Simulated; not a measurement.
Runs of the program on NbRu3. It takes space group Pm-3m (No. 221, cubic). Conventional cell: a = 3.885 Å, b = 3.885 Å, c = 3.885 Å, α = 90.00°, β = 90.00°, γ = 90.00°. Ru (site symmetry 4/mmm) has 8 Ru at 2.75 Å and 4 Nb at 2.75 Å as nearest neighbours. Nb (site symmetry m-3m) is surrounded by 12 Ru at 2.75 Å. The cell comes from a database or a generator and needn't be the stable form of this composition.

```tsv
level	gap on the mesh (eV)	pressure (GPa)	relaxed volume (Å³/atom)
PBE	none	0.0	14.76
PBE+D4	none	0.0	(a)
PBE+D3(BJ)-ATM	none	0.0	14.45
PBE+D3(BJ)	none	0.0	14.36
```

Alike in all rows: task relaxation of cell and atoms; potentials or basis built-in PAW; no spin polarisation; cell relaxed; k mesh 7 × 7 × 7; cutoff (eV) 420; smearing fermi-dirac 0.05 eV.

Estimate the missing entries.

(a) 14.50.

Caveats: the plane-wave basis is chosen anew once the cell has moved, so the energies of steps on either side of that aren't comparable; pairwise dispersion overbinds metals, which lowers pressure and volume (some runs).

A k mesh can miss the band edges, and the runs leave out spin-orbit coupling on Nb, Ru.

A gap of «none» marks a metal or a gap under the smearing width.

Timing: 4 timed runs behind this (inputs of 4 atoms) needed 6.1 to 8 s of wall time each, on 2 threads of Arm Neoverse V1. For example: PBE cell relaxation, 6.1 s; PBE+D3(BJ) cell relaxation, 7.4 s; PBE+D4 cell relaxation, 7.9 s. This isn't a like-for-like benchmark. The hosts were shared, and the program was a development build.
